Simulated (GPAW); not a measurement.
# NbB2 (P6/mmm) in GPAW: notebook, part 3 of 3

GPAW 26.7.0. Earlier steps stand in the parts before.

**6. Relaxation of cell and atoms, PBEsol+D4**

File run.py:

```python
from ase import Atoms
from ase.calculators.mixing import SumCalculator
from ase.filters import FrechetCellFilter
from ase.io import write
from ase.optimize import BFGS
from dftd4.ase import DFTD4
from gpaw import GPAW, PW, setup_paths

setup_paths.insert(0, '.')

atoms = Atoms(['Nb', 'B', 'B'],
              cell=[[3.086, 0.0, 0.0],
                    [-1.543, 2.6725543961, 0.0],
                    [0.0, 0.0, 3.306]],
              scaled_positions=[[0.0, 0.0, 0.0],
                                [0.6666666667, 0.3333333333, 0.5],
                                [0.3333333333, 0.6666666667, 0.5]],
              pbc=True)

calc = GPAW(mode=PW(800),
            xc='PBEsol',
            kpts={'size': (7, 7, 6), 'gamma': True},
            occupations={'name': 'fermi-dirac', 'width': 0.05},
            nbands=21,
            convergence={'density': 1e-05, 'forces': 0.0001},
            maxiter=150,
            txt='gpaw.txt')
atoms.calc = SumCalculator([calc, DFTD4(method='pbesol')])
opt = BFGS(FrechetCellFilter(atoms), trajectory='relax.traj', logfile='-')
done = opt.run(fmax=0.02, steps=60)
calc.write('gs.gpw')
write('result.traj', atoms)
print('Converged:', done)
print('Cell:', atoms.cell.cellpar().round(4))
print('Volume:', round(atoms.get_volume(), 4))
print(atoms.get_scaled_positions().round(5))
```

Potentials or basis: PAW data sets generated in the run's folder for this functional, pw.

On the command line:

```
$ gpaw-setup -f PBEsol B Nb
$ OMP_NUM_THREADS=1 python run.py
```

gpaw.txt:

```text
__  _  _
 | _ |_)|_||  |
 |__||  | ||/\| - 26.7.0

Input parameters:
  mode=PW(ecut=800.0),
  convergence={'density': 1e-05, 'forces': 0.0001},
  kpts=MonkhorstPack(size=(7, 7, 6), gamma=True),
  maxiter=150,
  nbands=21,
  occupations=Occupations(name='fermi-dirac', width=0.05),
  xc=XC(name='PBEsol')

Diagonalizing LCAO Hamiltonian
Converting LCAO to pw mode

         B  B

       Nb

Atoms  # Å, Bohr magnetons
|   | symbol |         x |        y |        z |    initial magnetic moments |
|---|--------|-----------|----------|----------|-----------------------------|
| 0 |     Nb |  0.000000 | 0.000000 | 0.000000 | ( 0.0000,  0.0000,  0.0000) |
[... 894 lines left out ...]
|iter:   4| |  -27.651670c| -7.70c| -4.43 |      |
|iter:   5| |  -27.651670c| -8.34c| -4.88 |      |
|iter:   6| |  -27.651670c| -8.85c| -5.48c|      |
|iter:   7| |  -27.651670c| -9.85c| -6.27c|-7.18c|
[... 63 lines left out ...]
       Nb

Atoms  # Å, Bohr magnetons
|   | symbol |        x |        y |         z |    initial magnetic moments |
|---|--------|----------|----------|-----------|-----------------------------|
| 0 |     Nb | 0.000000 | 0.000000 | -0.000000 | ( 0.0000,  0.0000,  0.0000) |
| 1 |      B | 1.537870 | 0.887893 |  1.637448 | ( 0.0000,  0.0000,  0.0000) |
| 2 |      B | 0.000003 | 1.775781 |  1.637448 | ( 0.0000,  0.0000,  0.0000) |

Unit cell  # Å
| periodic |         x |         y |        z |  lengths |     angles |
|----------|-----------|-----------|----------|----------|------------|
|      yes |  3.075739 |  0.000004 | 0.000000 | 3.075739 |  90.000000 |
|      yes | -1.537866 |  2.663670 | 0.000000 | 3.075739 |  90.000000 |
|      yes |  0.000000 | -0.000000 | 3.274897 | 3.274897 | 119.999859 |

Number of symmetries: 8
Symmetry operations  # r_c * U_cc + t_c -> r_c
|   | kind |            matrix            |
|---|------|------------------------------|
| 0 |  E   |  1, 0, 0,  0, 1, 0,  0, 0, 1 |
| 1 |  σ   |  1, 0, 0,  0, 1, 0,  0, 0,-1 |
| 2 |  σ   |  0, 1, 0,  1, 0, 0,  0, 0, 1 |
| 3 |  C2  |  0, 1, 0,  1, 0, 0,  0, 0,-1 |
| 4 |  σ   |  0,-1, 0, -1, 0, 0,  0, 0, 1 |
| 5 |  C2  |  0,-1, 0, -1, 0, 0,  0, 0,-1 |
| 6 |  C2  | -1, 0, 0,  0,-1, 0,  0, 0, 1 |
| 7 |  i   | -1, 0, 0,  0,-1, 0,  0, 0,-1 |
[... 197 lines left out ...]
Forces  # eV/Ang
|        x |        y |       z |
|----------|----------|---------|
|  0.00000 |  0.00000 | 0.00000 |  # Nb   0
|  0.00002 | -0.00001 | 0.00000 |  # B    1
| -0.00002 |  0.00001 | 0.00000 |  # B    2

# Writing to gs.gpw (mode='')
```

stdout:

```text
Step          Energy          fmax
BFGS:    0      -28.322111        0.328753
BFGS:    1      -28.324820        0.263187
BFGS:    2      -28.328461        0.040548
BFGS:    3      -28.328516        0.038831
BFGS:    4      -28.328722        0.003176
Converged: True
Cell: [  3.0757   3.0757   3.2749  90.      90.     119.9999]
Volume: 26.8304
[[0.      0.      0.     ]
 [0.66667 0.33333 0.5    ]
 [0.33333 0.66667 0.5    ]]
```

Hardware: 1 thread of Intel Xeon 6975P-C (Granite Rapids), shared host.

What came out:

* Free energy: -28.3342 eV
* Relaxed volume: 8.94 Å³/atom
* Relaxed cell: a = 3.076 Å, b = 3.076 Å, c = 3.275 Å, α = 90.00°, β = 90.00°, γ = 120.00°
* Space group after relaxing (to 0.05 Å): P6/mmm (No. 191)
* Energy gained by relaxing: 2.2 meV/atom
* Ionic steps: 5
* Pressure after relaxing: 0.0 GPa
* Band gap on the k mesh: none (metal or under the smearing width)
* Dispersion energy per atom: -0.226 eV

The path:
| step | energy change (eV) | largest force (eV/Å) | pressure (GPa) | volume (Å³) |
| --- | --- | --- | --- | --- |
| 1 | 0.0000 | 0.0000 | -4.77 | 27.27 |
| 2 | -0.0027 | 0.0000 | -3.64 | 27.16 |
| 3 | -0.0064 | 0.0000 | 0.16 | 26.82 |
| 4 | -0.0064 | 0.0000 | 0.11 | 26.82 |
| 5 | -0.0066 | 0.0000 | -0.03 | 26.83 |

Final structure:
```
CELL_PARAMETERS angstrom
3.07574 0.00000 0.00000
-1.53787 2.66367 0.00000
0.00000 0.00000 3.27490
ATOMIC_POSITIONS crystal
Nb 0.00000 0.00000 0.00000
B 0.66667 0.33333 0.50000
B 0.33333 0.66667 0.50000
```

Caveat: the real-space grid changes only in steps as the cell moves; pairwise dispersion overbinds metals, which lowers pressure and volume.

**7. For comparison**

An earlier run on the cell as given: functional PBEsol; potentials or basis PAW data sets generated in the run's folder for this functional; cutoff 800 eV; basis pw; k mesh 10 × 10 × 8; occupations fermi-dirac, width 0.05 eV; no spin polarisation.

* Pressure: -0.7 GPa
* Band gap on the k mesh: none (metal or under the smearing width)

**8. Overview**

| task | level | cell | k mesh | optimizer | fmax | max steps | convergence | gap on the mesh (eV) | pressure (GPa) | relaxed volume (Å³/atom) |
| --- | --- | --- | --- | --- | --- | --- | --- | --- | --- | --- |
| relaxation of cell and atoms | PBEsol | relaxed | 7 × 7 × 6 | BFGS | 0.02 eV/Å | 60 | density=1e-05 forces=0.0001 | none | 0.1 | 9.07 |
| relaxation of cell and atoms | PBEsol+D3 | relaxed | 7 × 7 × 6 | BFGS | 0.02 eV/Å | 60 | density=1e-05 forces=0.0001 | none | 0.1 | 8.91 |
| relaxation of cell and atoms | PBEsol+D3(BJ) | relaxed | 7 × 7 × 6 | BFGS | 0.02 eV/Å | 60 | density=1e-05 forces=0.0001 | none | -0.2 | 8.86 |
| relaxation of cell and atoms | PBEsol+D3(BJ)+ATM | relaxed | 7 × 7 × 6 | BFGS | 0.02 eV/Å | 60 | density=1e-05 forces=0.0001 | none | -0.1 | 8.91 |
| relaxation of cell and atoms | PBEsol+D4 | relaxed | 7 × 7 × 6 | BFGS | 0.02 eV/Å | 60 | density=1e-05 forces=0.0001 | none | 0.0 | 8.94 |
| single point | PBEsol | as given | 10 × 10 × 8 | - | - | - | - | none | -0.7 | - |

Alike in all rows: potentials or basis PAW data sets generated in the run's folder for this functional, pw; no spin polarisation; cutoff (eV) 800; smearing fermi-dirac 0.05 eV.

Caveats: the real-space grid changes only in steps as the cell moves (some runs); pairwise dispersion overbinds metals, which lowers pressure and volume (some runs).

Total energies depend on the potentials used, so only differences within one code and one set of settings carry meaning.
